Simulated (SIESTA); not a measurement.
Crystal: SiRu.

```xyz
8
Lattice="4.7086 0.0000 0.0000 0.0000 4.7086 0.0000 0.0000 0.0000 4.7086" Properties=species:S:1:pos:R:3 pbc="T T T"
Ru    0.6093    0.6093    0.6093
Ru    1.7450    4.0993    2.9636
Ru    2.9636    1.7450    4.0993
Ru    4.0993    2.9636    1.7450
Si    3.9438    3.9438    3.9438
Si    3.1191    0.7648    1.5895
Si    1.5895    3.1191    0.7648
Si    0.7648    1.5895    3.1191
```

The cell comes from a database or a generator and needn't be the stable form of this composition.

```yaml
Program: SIESTA 5.4.2
Task: single point
Functional: PBE
Potentials_or_basis: PseudoDojo 0.4 standard (PBE files)
Basis: DZP (energy shift 0.003 Ry; two zetas on semicore shells)
Grid_cutoff: 800 Ry
Energy_shift: 0.003 Ry
k_mesh: 6 × 6 × 6
Occupations: fermi-dirac, width 0.05 eV
Spin: no spin polarisation
```

On this cell: pressure 7.4 GPa; largest force 0.280 eV/Å; band gap on the k mesh 0.26 eV, indirect (least direct gap 0.32 eV).

The same run follows on a disturbed copy (atoms moved at random, drawn with an rms of 0.05 Å):

```xyz
8
Lattice="4.7086 0.0000 0.0000 0.0000 4.7086 0.0000 0.0000 0.0000 4.7086" Properties=species:S:1:pos:R:3 pbc="T T T"
Ru    0.6369    0.6279    0.5547
Ru    1.7858    4.0779    2.9819
Ru    2.9786    1.7117    4.1050
Ru    4.0908    3.0165    1.6915
Si    3.9429    3.9133    3.9402
Si    3.0662    0.7536    1.6313
Si    1.6551    3.1361    0.7868
Si    0.7812    1.6370    3.1398
```

Question: What does the disturbed cell give?

Answer: The energy moves by +22.3 meV/atom; pressure 7.1 GPa; largest force 1.425 eV/Å; band gap on the k mesh 0.14 eV, indirect (least direct gap 0.25 eV).

Forces in eV/Å, atoms in the order of the input:
```
Ru  -0.394  0.026  1.289
Ru  -1.313  0.148  0.172
Ru   0.273  0.046 -0.355
Ru   0.474 -0.864  0.446
Si   0.591  0.256  0.206
Si   1.091  0.577 -0.712
Si  -0.417 -0.051 -0.280
Si  -0.304 -0.141 -0.766
```

Stress tensor (GPa, compression positive):
```
 7.84  1.17 -0.27
 1.17  6.04 -0.09
-0.27 -0.09  7.34
```

Caveats: the basis of atomic orbitals isn't converged, which shifts pressures, moduli and gaps.

A k mesh can miss the band edges.

Time and hardware: of two timed runs behind this (PBE single point; inputs of 8 atoms), the shorter took 7 min of wall time and the longer 8.2 min, on one thread of Arm Neoverse V2. Launch command of the longer: `siesta < SiRu.fdf > SiRu.out 2>&1`. The hosts were shared, so the times are rough.
